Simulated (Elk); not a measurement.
A run of Elk 11.2.3 (patched build) is set up as follows.

File elk.in:

```
tasks
  0
  21

xctype
  100 208 12

rgkmax
  8.0

gmaxvr
  14.0

lmaxapw
  10

lmaxo
  10

nrmtscf
  1.5

nempty
  12

epsengy
  1e-05

maxscl
  120

stype
  3

swidth
  0.001837466

spinorb
  .true.

cmagz
  .true.

mixtype
  1

beta0
  0.15

metagga
  .true.

plot1d
  12 80
  0.0 0.0 0.0
  0.3322253894 0.3322253894 0.0
  0.0 0.5 0.0
  0.0 0.5 0.5
  0.3322253894 0.3322253894 0.5
  0.0 0.0 0.5
  0.0 0.0 0.0
  -0.5 0.5 0.0
  -0.3322253894 0.6677746106 0.0
  -0.3322253894 0.6677746106 0.5
  -0.5 0.5 0.5
  -0.5 0.5 0.0

sppath
  './'

avec
  2.81201248720 -4.90325274131 0.00000000000
  2.81201248720 4.90325274131 0.00000000000
  0.00000000000 0.00000000000 8.93386127103

atoms
  1
  'Ge.in'
  2
  0.3334466300 0.6665533700 0.2500000000   0.000 0.000 0.000
  0.6665533700 0.3334466300 0.7500000000   0.000 0.000 0.000

ngridk
  7 7 4
```

Contents of Ge.in:

```
 'Ge'                                       : spsymb
 'germanium'                                : spname
  -32.0000                                  : spzn
   132414.6196                              : spmass
  0.353553E-06    2.4000    46.1060    500    : rminsp, rmt, rmaxsp, nrmt
  12                                        : nstsp
   1   0   1   2.00000  T                   : nsp, lsp, ksp, occsp, spcore
   2   0   1   2.00000  T
   2   1   1   2.00000  T
   2   1   2   4.00000  T
   3   0   1   2.00000  T
   3   1   1   2.00000  T
   3   1   2   4.00000  T
   3   2   2   4.00000  F
   3   2   3   6.00000  F
   4   0   1   2.00000  F
   4   1   1   1.00000  F
   4   1   2   1.00000  F
   1                                        : apword
    0.1500   0  F                           : apwe0, apwdm, apwve
   0                                        : nlx
   5                                        : nlorb
   0   2                                    : lorbl, lorbord
    0.1500   0  F                           : lorbe0, lorbdm, lorbve
    0.1500   1  F
   1   2                                    : lorbl, lorbord
    0.1500   0  F                           : lorbe0, lorbdm, lorbve
    0.1500   1  F
   2   2                                    : lorbl, lorbord
    0.1500   0  F                           : lorbe0, lorbdm, lorbve
    0.1500   1  F
   2   2                                    : lorbl, lorbord
    0.1500   0  F                           : lorbe0, lorbdm, lorbve
   -1.0759   0  T
   0   2                                    : lorbl, lorbord
    0.1500   0  F                           : lorbe0, lorbdm, lorbve
   -0.4380   0  T
```

Potentials or basis: APW+lo.

Run with:

```console
$ OMP_NUM_THREADS=2 elk
```

**Question.** Estimate the density of states at the Fermi level.

**Answer.** 0.96 states/eV per cell.

**Question.** Estimate the band gap along the path.

**Answer.** None (metal or under the smearing width).

Levels at the corners of the path, in eV from the Fermi level:
```
point  band 24  band 25  band 26  band 27  band 28  band 29  band 30  band 31  band 32  band 33
    Γ    -7.42    -5.59    -5.59     6.63     6.63     6.91     6.91     8.71     8.71     9.00
    X    -6.66    -4.10    -4.10    -0.01    -0.01     0.10     0.10     0.89     0.89     0.95
    S    -7.09    -2.18    -2.18    -1.27    -1.27    -0.92    -0.92     1.37     1.37     2.47
    R    -6.93    -4.97    -4.97    -4.97    -4.97     4.14     4.14     4.14     4.14     5.16
    A    -5.79    -3.73    -3.73    -3.65    -3.65    -2.47    -2.47    -2.37    -2.37     6.82
    Z   -11.68     1.89     1.89     1.89     1.89     7.80     7.80     7.80     7.80     8.10
    Γ    -7.42    -5.59    -5.59     6.63     6.63     6.91     6.91     8.71     8.71     9.00
    Y    -7.13    -2.22    -2.22    -1.29    -1.29    -0.99    -0.99     1.34     1.34     2.63
   X1    -6.66    -4.10    -4.10    -0.01    -0.01     0.10     0.10     0.89     0.89     0.95
   A1    -5.79    -3.73    -3.73    -3.65    -3.65    -2.47    -2.47    -2.37    -2.37     6.82
    T    -7.01    -5.00    -5.00    -5.00    -5.00     4.29     4.29     4.29     4.29     5.18
    Y    -7.13    -2.22    -2.22    -1.29    -1.29    -0.99    -0.99     1.34     1.34     2.63
```

Caveat: this is a model potential without an energy functional, so only levels have meaning; spin-orbit coupling enters by a second variation, which tends to give splittings of heavy p shells too low and no reliable volumes; some core charge leaks from the spheres.

Cost: the TB-mBJ band structure with spin-orbit coupling behind this (2 atoms in its input) needed 25 min of wall time on 2 threads of Arm Neoverse V1. The host was shared with other jobs, which can slow a run.
